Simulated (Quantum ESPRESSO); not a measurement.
The system is HfS2.

```xyz
3
Lattice="3.6397 0.0000 0.0000 -1.8198 3.1520 0.0000 0.0000 0.0000 6.0556" Properties=species:S:1:pos:R:3 pbc="T T T"
Hf    0.0000    0.0000    0.0000
S     0.0000    2.1014    1.4294
S     1.8198    1.0507    4.6262
```

The cell is a database's computed one.

* Program: Quantum ESPRESSO 7.5
* Task: single point
* Functional: PBE
* Potentials or basis: SSSP 1.3 efficiency PBE
* Cutoff: 816 eV
* Density cutoff: 5987 eV
* k mesh: 8 × 8 × 5
* Occupations: fermi-dirac, width 0.05 eV
* Spin: no spin polarisation

On this cell: pressure 1.7 GPa; largest force 0.200 eV/Å; band gap on the k mesh 1.23 eV, indirect (least direct gap 1.94 eV).

The same run follows on a disturbed copy (atoms moved at random, drawn with an rms of 0.05 Å):

```xyz
3
Lattice="3.6397 0.0000 0.0000 -1.8198 3.1520 0.0000 0.0000 0.0000 6.0556" Properties=species:S:1:pos:R:3 pbc="T T T"
Hf    0.0440   -0.0813    0.0450
S     0.0232    2.0445    1.4418
S     1.7877    1.0224    4.5768
```

**Question.** What changes?

**Answer.** The energy moves by +13.2 meV/atom; pressure 0.3 GPa; largest force 0.951 eV/Å; band gap on the k mesh 1.16 eV, indirect (least direct gap 1.95 eV).

Forces on the atoms (eV/Å):
```
Hf  -0.097  0.098 -0.941
S   -0.084  0.010  0.335
S    0.181 -0.108  0.606
```

Stress tensor (GPa, compression positive):
```
 0.38  0.09 -0.87
 0.09  0.34  0.39
-0.87  0.39  0.09
```

Caveats: spin-orbit coupling is left out, which moves the levels of the heavy elements; an odd mesh through Γ misses points on the zone boundary, where band edges often lie; this functional lacks dispersion, which binds the layers, so the pressure and a relaxed spacing across them are unreliable (some runs).

Time and hardware: of two timed runs behind this (PBE single point; inputs of 3 atoms), the shorter took 75 s of wall time and the longer 4 min, on one thread of Arm Neoverse V1. Launch command of the longer: `OMP_NUM_THREADS=1 pw.x -in pw.in > pw.out`. The hosts were shared, so the times are rough.
